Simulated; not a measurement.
## A series in volume scale on HgTe

Free energy against uniform scaling of the volume at fixed shape and fractions; periodic cell, basis, potentials, k mesh and filling as listed. The results are calculated, by an electronic-structure code.

The cell before it is scaled or strained (space group P3_121, No. 152):
```
cell vectors (Å)
   4.6554     0.0000     0.0000
  -2.3277     4.0317     0.0000
   0.0000     0.0000    10.4232
atoms (fractions of the cell vectors)
Hg  0.31614  0.31614  0.00000
Hg  0.00000  0.68386  0.66667
Hg  0.68386  0.00000  0.33333
Te  0.48557  0.48557  0.50000
Te  0.00000  0.51443  0.16667
Te  0.51443  0.00000  0.83333
```

Settings of every row: functional r2SCAN; dispersion none; potentials PAW; wave cutoff 500 eV; density cutoff 2000 eV; k mesh 6x6x2; k shift 0x0x0; occupations fixed; smearing width 0 eV; spin none.

Limits: no spin-orbit coupling, which can matter with elements this heavy; the cell comes from a prototype or a list of computed structures and needn't be the stable phase.

| row | volume scale | V (Å³/atom) | pressure (GPa) | energy above lowest point (meV/atom) |
| --- | --- | --- | --- | --- |
| 1 | 0.88 | 28.693 | 7.54 | 79 |
| 2 | 0.92 | 29.997 | ? | ? |
| 3 | 0.96 | 31.302 | 1.83 | 6.6 |
| 4 | 1 | 32.606 | -0.13 | 0 |
| 5 | 1.04 | 33.91 | -1.67 | 7.6 |
| 6 | 1.08 | 35.214 | -2.87 | 26.3 |
| 7 | 1.12 | 36.519 | -3.8 | 53.6 |

Question: what pressure and energy above lowest point should row 2 give?

Worked fit of pressure. Take u = (V_r/V)^(2/3) − 1 with V_r = 33.258 Å³ an atom, which is twice the finite (Eulerian) strain; such expansions in the strain, on which the Birch-Murnaghan equation of state is built, carry the rest volume and the bulk modulus. The shown rows have u = 0.10344, 0.04124, 0.01329, -0.01286, -0.03738, -0.06045. Least squares give pressure = −0.948 + 58.652 × u + 203.22 × u² + 223.1 × u³ GPa; a parabola predicts inner rows, each left out in turn, worse (root mean square 0.037 against 0.0044 GPa). All shown rows lie on it to the printed digit. The pressure vanishes at u = 0.0153, or V = 32.51 Å³ an atom, and there the bulk modulus at fixed shape and fractions is B = −V dP/dV = (2/3)(1 + u) dP/du = 44 GPa. Letting shape and atoms relax would as a rule lower it, by much in layered, chain or molecular crystals. The withheld row has u = 0.07122, so the fit gives −0.948 + 58.652 × (0.07122) + 203.22 × (0.07122)² + 223.1 × (0.07122)³ = 4.34 GPa.

The calculation gave 4.33 GPa. The fit lies 0.01 GPa (0.088 % of the column's range) above it, one unit of the last digit.

Worked fit of energy above lowest point. Take u = (V_r/V)^(2/3) − 1 with V_r = 33.258 Å³ an atom, which is twice the finite (Eulerian) strain; such expansions in the strain, on which the Birch-Murnaghan equation of state is built, carry the rest volume and the bulk modulus. The shown rows have u = 0.10344, 0.04124, 0.01329, -0.01286, -0.03738, -0.06045. Least squares give energy above lowest point = 2.26 − 295.18 × u + 9486.1 × u² + 5222 × u³ meV/atom; a parabola predicts inner rows, each left out in turn, worse (root mean square 0.84 against 0.05 meV/atom). All shown rows lie on it to the printed digit. Its lowest point lies at u = 0.0154, or V = 32.51 Å³ an atom, and the curvature there gives the bulk modulus at fixed shape and fractions, B = (4/9)(1 + u)² E″(u)/V = 43.9 GPa. Letting shape and atoms relax would as a rule lower it, by much in layered, chain or molecular crystals. The withheld row has u = 0.07122, so the fit gives 2.26 − 295.18 × (0.07122) + 9486.1 × (0.07122)² + 5222 × (0.07122)³ = 31.2 meV/atom.

The calculation gave 31.2 meV/atom. The fit meets it to the printed digit.

Time and hardware: 7 timed runs behind this (inputs of 6 atoms) took 14 to 17 s of wall time each (median 16 s), on one thread of Intel Xeon Platinum 8488C (Sapphire Rapids). The hosts were shared, and the program was a development build.
